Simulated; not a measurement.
## Ionic part of the dielectric constant of CsIO3 at 2 GPa, mode by mode

These are results of DFT PBEsol, scalar-relativistic, plane waves, PAW, not measurements. Cutoff 420 eV, 6×6×6 k-points (Γ-centred), fixed occupations. No spin polarisation. Phonons by linear response, acoustic sum rule imposed.

The structure is trigonal, space group R3m (No. 160). The conventional cell has a = 6.388 Å, b = 6.388 Å, c = 7.790 Å, α = 90.00°, β = 90.00°, γ = 120.00°. Around Cs (site symmetry 3m) lie 12 O at 3.10 to 3.31 Å. I (site symmetry 3m) is surrounded by 3 O at 1.83 Å. O (site symmetry m) has 1 I at 1.83 Å as nearest neighbours.

Spin–orbit coupling is left out, which matters for heavy elements. The run warned that the force constants aren't converged on this k mesh, so the frequencies and all that is formed from them are rough.

The primitive cell has V = 91.77 Å³ and ε∞,zz = 3.696. Each polar mode adds Δε = (4.92064×10⁷/V)·S/ν² along z, with S its oscillator strength in e²/amu, ν in cm⁻¹ and V in Å³.

**Question.** From these modes, find each Δε and ε0,zz.
```csv
ν (cm⁻¹),S_zz (e²/amu)
94.6,0.02094
323.0,0.2259
713.8,0.2762
```

**Answer.**
```csv
ν (cm⁻¹),Δε
94.6,1.25
323.0,1.16
713.8,0.29
```

The sum is 2.706, so ε0,zz = 6.40; the run's tensor has 6.40.

**Question.** Where do the longitudinal modes lie for a wave vector along z?

**Answer.** At 105, 367, 744 cm⁻¹. The Lyddane–Sachs–Teller product Π(ν_LO/ν_TO)² = 1.73 matches ε0/ε∞ = 1.73.

The PBEsol phonon run behind this needed 3.3 min on 2 threads (processor not recorded). The program was a development build.
